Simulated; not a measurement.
Bulk crystal (TaRu) after relaxation:

Space group P4/mmm (No. 123). a = 3.023 Å, b = 3.023 Å, c = 3.387 Å, α = 90.00°, β = 90.00°, γ = 90.00°
```
atom  site  symmetry       x       y       z
  Ta    1d     4/mmm  0.5000  0.5000  0.5000
  Ru    1a     4/mmm  0.0000  0.0000  0.0000
```

Miller indices refer to the conventional cell of P4/mmm (No. 123), a = 3.023 Å, b = 3.023 Å, c = 3.387 Å, α = 90.00°, β = 90.00°, γ = 90.00°.

The (210) slab of 17 planes, 10.8 Å thick with 15 Å of vacuum as cut; outer planes Ta (top) and Ta (bottom).

All numbers below come from DFT PBEsol, scalar-relativistic, plane waves, PAW. Settings: cutoff 420 eV, Γ-centred mesh 10×5×1 on the computed 17-atom cell, Gaussian smearing of 0.10 eV; no spin polarisation. The cell repeats along c with a dipole correction in the vacuum.

The slab isn't stoichiometric (Ta9Ru8), so its surface energy depends on the chemical potentials; it is given with the excess atoms taken from the elements' standard states. The slab's inner planes relax by over 3 % too, so it holds no bulk-like region.

Results for the relaxed slab:

```yaml
Surface_energy_in_the_limit_rich_in_the_excess_atoms'_elements: 3.09 J/m²
Work_function: 4.40 eV
```

Relaxation lowers the energy by 0.277 J/m² a face; the largest move is 0.246 Å.

```csv
plane (bottom to top),atoms,"spacing to next, bulk (Å)",relaxed (Å),change (%)
1,Ta,0.676,0.530,-21.6
2,Ru,0.676,0.406,-40.0
3,Ta,0.676,0.831,+23.0
4,Ru,0.676,0.706,+4.5
5,Ta,0.676,0.664,-1.8
6,Ru,0.676,0.633,-6.4
7,Ta,0.676,0.727,+7.5
8,Ru,0.676,0.668,-1.2
9,Ta,0.676,0.668,-1.2
10,Ru,0.676,0.727,+7.5
11,Ta,0.676,0.633,-6.4
12,Ru,0.676,0.664,-1.8
13,Ta,0.676,0.706,+4.5
14,Ru,0.676,0.831,+23.0
15,Ta,0.676,0.406,-40.0
16,Ru,0.676,0.530,-21.6
17,Ta,,,
```

With no bulk-like middle, the error of these values can't be bounded. Other terminations of this plane can be more stable.

Spin-orbit coupling is left out, which matters for the bands of heavy elements.

The relaxation is strongest at the surface: the first two spacings shrink by 21.6 and 40.0 %, and the third widens by 23.0 %. The percentages look dramatic partly because planes of this open orientation lie so close together; no atom moves more than 0.246 Å. Outer atoms that have lost neighbours strengthen their remaining metallic d bonds, while electron density smooths over the corrugated surface and draws the outermost Ta inward. The third plane, also Ta, shifts outward towards the Ru above it, which suggests that Ta–Ru bonding helps drive the rearrangement. The response then weakens inward, though not steadily, since the seventh spacing changes more than the fifth or sixth.

The work function of 4.40 eV is closer to that typical of elemental Ta than of Ru, as expected for an outer layer of the more electropositive metal. The surface energy of 3.09 J/m² is the most favourable value for this Ta-rich termination, because lowering the Ta chemical potential makes its excess Ta more costly.

Wall time of the runs, where recorded: PBEsol cell relaxation (2 atoms), 6.9 s; PBEsol single point (2 runs, 2 to 17 atoms), 1.5 to 32 s each; PBEsol relaxation (17 atoms), 3.4 min. They ran on 8 threads of Arm Neoverse V1. Launch command: `dft run input.yaml --threads 8 --pin off --max-ram 15360MiB --backend cpu --events-out ev --progress --plain --runs-dir out`. This isn't a like-for-like benchmark. The hosts were shared, and the program was a development build.
